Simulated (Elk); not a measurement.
## Compton profiles of AlRu (Pm-3m)

```
Al Ru
1.0
     2.99160    0.00000    0.00000
     0.00000    2.99160    0.00000
     0.00000    0.00000    2.99160
Al Ru
1 1
Direct
  0.00000 0.00000 0.00000
  0.50000 0.50000 0.50000
```

Computed, not measured; unless marked otherwise by LDA, all-electron APW+lo in Elk 11.2.3 with local patches, scalar-relativistic. k mesh 10×10×10, Fermi-Dirac smearing of 0.027 eV, RKmax 7.5. Cell and positions are as listed in the database, not relaxed.

The momentum density of the 25 electrons in bands (cores left out) is summed up to 8 bohr⁻¹ and integrated over planes: J(p) = ∬ ρ(p) d²p⊥, in electrons a cell per bohr⁻¹, impulse approximation, no correlation correction.

Question: What are the directional profiles (Cartesian directions)?

Answer: 

```
p (bohr⁻¹)  J[100]  J[110]  J[111]
      0.00   8.328   8.227   8.685
      0.25   8.135   8.198   8.111
      0.50   7.160   7.465   7.308
      0.75   6.167   6.099   6.160
      1.00   5.078   4.851   4.801
      1.25   3.950   3.836   3.810
      1.50   2.889   2.799   2.850
      1.75   2.040   2.209   2.241
      2.00   1.742   1.762   1.691
      2.25   1.369   1.307   1.297
      2.50   1.082   1.020   1.044
      2.75   0.759   0.823   0.820
      3.00   0.620   0.634   0.651
      3.25   0.515   0.508   0.511
      3.50   0.427   0.426   0.413
      3.75   0.350   0.351   0.351
      4.00   0.292   0.294   0.298
```

Question: How many electrons have |p| along the first direction under 4 bohr⁻¹?

Answer: Twice the area under J[100] is 23.30 (the cutoff trims the planes, and the coarse grid in p adds an error of a per cent or so) of 25; the rest lies at higher momentum, in the tails that orthogonality to the cores and any tightly bound shells give, or beyond the cutoff.

Limits of these numbers: this read-out of Elk was held against a second program or published values on a few crystals only; momentum cutoff trims the tails of tight shells; anisotropy of a metal carries mesh noise.

Cost: the Elk run behind this (2 atoms in its input, one SCF iteration) took 46 s (wall time) on one thread of Arm Neoverse V2. Command: `OMP_NUM_THREADS=1 elk`. The host was shared with other jobs, which can slow a run.
